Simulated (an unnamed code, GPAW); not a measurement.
MgBr$_{2}$: PBE in single-zeta orbitals, run from Python

These are simulated results from GPAW 26.7.0, not measurements. The cell began as a measured structure and was relaxed with r2SCAN+rVV10 in plane waves (unnamed code). All runs are without spin polarisation.

It is trigonal, P-3m1 (No. 164); conventional cell a = 3.827 Å, c = 6.270 Å, 26.51 Å³ an atom. Around Mg lie 6 Br at 2.67 Å; around Br lie 3 Mg at 2.67 Å.

The basis is minimal: single zeta, one radial function for each shell that the log's basis lists. It describes the filled bands fairly and the empty ones poorly.

The script, run.py:

```python
import json
from ase import Atoms
from gpaw import GPAW, PW, FermiDirac

atoms = Atoms(['Mg', 'Br', 'Br'],
              cell=[[3.827228, 0.0, 0.0], [-1.913614, 3.314477, -0.0], [0.0, -0.0, 6.270469]],
              scaled_positions=[[-0.0, 0.0, 0.0], [0.333333, 0.666667, 0.239199], [0.666667, 0.333333, 0.760801]],
              pbc=True)
calc = GPAW(mode='lcao', basis='sz(dzp)', h=0.2, xc='PBE', kpts={'size': (6, 6, 4), 'gamma': True},
            occupations=FermiDirac(0.02), maxiter=100, legacy_gpaw=True, txt='gpaw.txt')
atoms.calc = calc
res = {'energy': atoms.get_potential_energy(force_consistent=True)}
res['electrons'] = calc.get_number_of_electrons()
res['k'] = calc.get_ibz_k_points().tolist()
res['levels'] = [calc.get_eigenvalues(kpt=i).tolist() for i in range(len(res['k']))]
points = [[0.0, 0.0, 0.0], [0.5, 0.0, 0.0], [0.333333, 0.333333, 0.0], [0.0, 0.0, 0.5], [0.5, 0.0, 0.5], [0.333333, 0.333333, 0.5]]
bands = calc.fixed_density(kpts=points, symmetry='off', txt='bands.txt')
res['points'] = [bands.get_eigenvalues(kpt=i).tolist() for i in range(len(points))]
json.dump(res, open('results.json', 'w'))
print('free energy (eV):', round(res['energy'], 5))
```

Command: `python run.py`.

The log gpaw.txt, trimmed of paths, versions and times, then the last line on the terminal. An iter line gives the energy in eV and the logarithms of the changes of orbitals (plane waves alone) and density (c: converged):

```
___ ___ ___ _ _ _
 |   |   |_  | | | |

 | | | | | . | | | |

 |__ |  _|___|_____|  26.7.0
 |___|_|

Input parameters:
  basis: sz(dzp)
  h: 0.2
  kpts: {gamma: True,
         size: (6, 6, 4)}
  maxiter: 100
  mode: lcao
  occupations: {fixmagmom: False,
                name: fermi-dirac,
                width: 0.02}
  xc: PBE

System changes: positions, numbers, cell, pbc, initial_charges, initial_magmoms

Initialize ...

species:
  Mg:
    name:    Magnesium
    Z:       12.0
    valence: 10
    core:    2
    charge:  0.0  # [|e|]
    compensation charges:
      type: gauss
      rc: 0.33  # [Å]
      lmax: 2
    cutoffs:
      filter: 1.86  # [Å]
      core: 0.54  # [Å]
    projectors
    | kind |    occ | energy [eV] | rcut [Å] |

    |------|--------|-------------|----------|

    |   2s |  2.000 |     -79.840 |    1.090 |

    |   3s |  2.000 |      -4.705 |    1.090 |

    |   2p |  6.000 |     -46.613 |    1.085 |

    |   3p |  0.000 |      -1.330 |    1.085 |

    |    d |        |       0.000 |    1.037 |

    LCAO basis set for Mg:
      Name: sz(dzp)
      Number of radial functions: 4
      Number of spherical harmonics: 8
        l=0, rc=2.7969 Bohr: 2s-sz confined orbital
        l=0, rc=9.2344 Bohr: 3s-sz confined orbital
        l=1, rc=3.1406 Bohr: 2p-sz confined orbital
        l=1, rc=12.7188 Bohr: 3p-sz confined orbital
      Number of RI-basis functions 0

  Br:
    name:    Bromine
    Z:       35.0
    valence: 7
    core:    28
    charge:  0.0  # [|e|]
    compensation charges:
      type: gauss
      rc: 0.35  # [Å]
      lmax: 2
    cutoffs:
      filter: 1.98  # [Å]
      core: 2.38  # [Å]
    projectors
    | kind |    occ | energy [eV] | rcut [Å] |

    |------|--------|-------------|----------|

    |   4s |  2.000 |     -20.121 |    1.111 |

    |   4p |  5.000 |      -7.861 |    1.111 |

    |    s |        |       7.091 |    1.111 |

    |    p |        |      19.351 |    1.111 |

    |    d |        |       0.000 |    1.111 |

    LCAO basis set for Br:
      Name: sz(dzp)
      Number of radial functions: 2
      Number of spherical harmonics: 4
        l=0, rc=5.3594 Bohr: 4s-sz confined orbital
        l=1, rc=6.8125 Bohr: 4p-sz confined orbital
      Number of RI-basis functions 0

Reference energy: -147254.140347  # eV

Spin-paired calculation

Convergence criteria:
 Maximum [total energy] change in last 3 cyles: 0.0005 eV / valence electron
 Maximum integral of absolute [dens]ity change: 0.0001 electrons / valence electron
 Maximum integral of absolute [eigenst]ate change: 4e-08 eV^2 / valence electron
 Maximum number of scf [iter]ations: 100
 (Square brackets indicate name in SCF output, whereas a 'c' in
 the SCF output indicates the quantity has converged.)

Symmetries present (total): 2

  ( 1  0  0)  (-1  0  0)
  ( 0  1  0)  ( 0 -1  0)
  ( 0  0  1)  ( 0  0 -1)

144 k-points: 6 x 6 x 4 Monkhorst-Pack grid + [1/12,1/12,1/8]
76 k-points in the irreducible part of the Brillouin zone
       k-points in crystal coordinates                weights
   0:     0.00000000    0.00000000    0.00000000          1/144
   1:     0.00000000    0.00000000    0.25000000          2/144
   2:     0.00000000    0.00000000    0.50000000          1/144
   3:     0.00000000    0.16666667   -0.25000000          2/144
   4:     0.00000000    0.16666667    0.00000000          2/144
   5:     0.00000000    0.16666667    0.25000000          2/144
   6:     0.00000000    0.16666667    0.50000000          2/144
   7:     0.00000000    0.33333333   -0.25000000          2/144
   8:     0.00000000    0.33333333    0.00000000          2/144
   9:     0.00000000    0.33333333    0.25000000          2/144
          ...
  75:     0.50000000    0.50000000    0.50000000          1/144

Wave functions: LCAO
  Diagonalizer: Serial LAPACK
  Atomic Correction: dense with blas
  Data-type: complex

Occupation numbers: Fermi-Dirac:
  width: 0.0200  # eV

Eigensolver
   LCAO using direct dense diagonalizer

Densities:
  Coarse grid: 16*16*32 grid
  Fine grid: 32*32*64 grid
  Total Charge: 0.000000

Density mixing:
  Method: separate
  Backend: msr1
  Linear mixing parameter: 0.05
  old densities: 10
  Width of damping distribution: 1.1
  Damping of long wavelength oscillations: 20

Hamiltonian:
  XC and Coulomb potentials evaluated on a 32*32*64 grid
  Using the PBE Exchange-Correlation functional
  Interpolation: tri-quintic (5. degree polynomial)
  Poisson solver: FastPoissonSolver using
    Stencil: 8*3+1=25 point O(h^6) finite-difference Laplacian
    FFT axes: [np.int64(0), np.int64(1), np.int64(2)]
    FST axes: []

XC parameters: PBE with 2 nearest neighbor stencil

Total number of cores used: 1

Number of atoms: 3
Number of atomic orbitals: 16
Number of bands in calculation: 16
Number of valence electrons: 24
Bands to converge: occupied
Positions:
   0 Mg     0.000000    0.000000    0.000000    ( 0.0000,  0.0000,  0.0000)
   1 Br    -0.000002    2.209652    1.499890    ( 0.0000,  0.0000,  0.0000)
   2 Br     1.913616    1.104825    4.770579    ( 0.0000,  0.0000,  0.0000)

Unit cell:
           periodic     x           y           z      points  spacing
  1. axis:    yes    3.827228    0.000000    0.000000    16     0.2072
  2. axis:    yes   -1.913614    3.314477   -0.000000    16     0.2072
  3. axis:    yes    0.000000   -0.000000    6.270469    32     0.1960

  Lengths:   3.827228   3.827228   6.270469
  Angles:   90.000000  90.000000 119.999998

Effective grid spacing dv^(1/3) = 0.2133

iter:   1    -7.766929        c
iter:   2    -7.703233        c -1.35
iter:   3    -7.368787        c -1.38
iter:   4    -7.365158        c -2.14
iter:   5    -7.364315c       c -2.47
iter:   6    -7.364298c       c -3.43
iter:   7    -7.364296c       c -3.83
iter:   8    -7.364296c       c -5.18c

Converged after 8 iterations.

Energy contributions relative to reference atoms: (reference = -147254.140347)

Kinetic:        +31.651482
Potential:      -27.507319
External:        +0.000000
XC:             -11.568765
Entropy (-ST):   -0.000000
Local:           +0.060305
SIC:             +0.000000
--------------------------
Free energy:     -7.364296
Extrapolated:    -7.364296

Showing only first 2 kpts
 Kpt  Band  Eigenvalues  Occupancy
  0    10      1.18207    2.00000
  0    11      1.58599    2.00000
  0    12      5.69412    0.00000
  0    13      7.98934    0.00000

  1    10      1.15011    2.00000
  1    11      1.15120    2.00000
  1    12      6.13265    0.00000
  1    13      8.28753    0.00000

Fermi level: 3.72333

Gap: 4.108 eV
Transition (v -> c):
  (s=0, k=0, n=11, [0.00, 0.00, 0.00]) -> (s=0, k=0, n=12, [0.00, 0.00, 0.00])
No difference between direct/indirect transitions

free energy (eV): -7.3643
```

The gap in the log is over the mesh alone; results.json adds the listed points. PBE in single-zeta orbitals gives a gap of 4.11 eV. On the same cell, plane-wave PBE (unnamed code, 12×12×4 k points and the special points) gives a gap of 4.36 eV and r2SCAN a gap of 5.20 eV; on shared hosts these took about 9.3 and 24 core-seconds on the 3-atom cell. Semilocal gaps usually lie below measured ones.

The runs are scalar-relativistic, without spin-orbit coupling.
